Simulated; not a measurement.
Computed with an electronic-structure code, DFT PBE, scalar-relativistic, plane waves, PAW, and for the lanthanide a 4f-in-core norm-conserving potential. All cells share a 770 eV cutoff and Γ-centred k meshes spaced about 0.3 Å⁻¹ or finer (0.25 for metals, 2π included). No spin polarisation.

These are static total energies at zero pressure.

Compare these two cells of ErSi, each relaxed at this level.

A.

```cif
data_structure
_symmetry_space_group_name_H-M 'Immm'
_symmetry_Int_Tables_number 71
_cell_length_a 3.4475
_cell_length_b 4.6576
_cell_length_c 5.7322
_cell_angle_alpha 90.000
_cell_angle_beta 90.000
_cell_angle_gamma 90.000
_cell_volume 92.04
loop_
_atom_site_label
_atom_site_type_symbol
_atom_site_symmetry_multiplicity
_atom_site_Wyckoff_symbol
_atom_site_fract_x
_atom_site_fract_y
_atom_site_fract_z
_atom_site_occupancy
Er1 Er 2 b 0.50000 0.00000 0.00000 1
Si1 Si 2 d 0.50000 0.00000 0.50000 1
```

B.

```cif
data_structure
_symmetry_space_group_name_H-M 'R-3m:H'
_symmetry_Int_Tables_number 166
_cell_length_a 4.5331
_cell_length_b 4.5331
_cell_length_c 7.4903
_cell_angle_alpha 90.000
_cell_angle_beta 90.000
_cell_angle_gamma 120.000
_cell_volume 133.29
loop_
_atom_site_label
_atom_site_type_symbol
_atom_site_symmetry_multiplicity
_atom_site_Wyckoff_symbol
_atom_site_fract_x
_atom_site_fract_y
_atom_site_fract_z
_atom_site_occupancy
Er1 Er 3 b 0.33333 0.66667 0.16667 1
Si1 Si 3 a 0.00000 0.00000 0.00000 1
```

**Question.** Which form is favoured at zero pressure, and by what margin per atom?

**Answer.** B is lower, by 29 meV/atom. A has space group Immm (No. 71), 23.0 Å³/atom and no gap on its mesh; B has space group R-3m (No. 166), 22.2 Å³/atom and no gap. Counting Si atoms around Er (those within 1.25 times the shortest such distance or 1.15 times the sum of covalent radii), A and B both have Er 6. The denser one is the lower, and pressure would at first widen the difference. Both come from trial cells of a structure search. A cell as deposited in COD, relaxed alike to CrB type, Cmcm, lies 0.32 eV/atom below the lower of the two.

The k mesh leaves some 4 meV/atom of noise in the energy of each metallic cell. Cells relaxed within their symmetry can be saddle points.

The lanthanide is trivalent by construction, without f bands, f moments or other valences.

Timing: 3 of the runs behind this (PBE cell relaxation; inputs of 2 to 4 atoms) took 57 s to 4.1 min of wall time each, on one thread of Arm Neoverse V2. Launch command: `dft run input.yaml --threads 1 --pin off --max-ram 2816MiB --backend cpu --events-out ev --progress --plain --runs-dir out`. The hosts were shared with other jobs. The program was a development build.
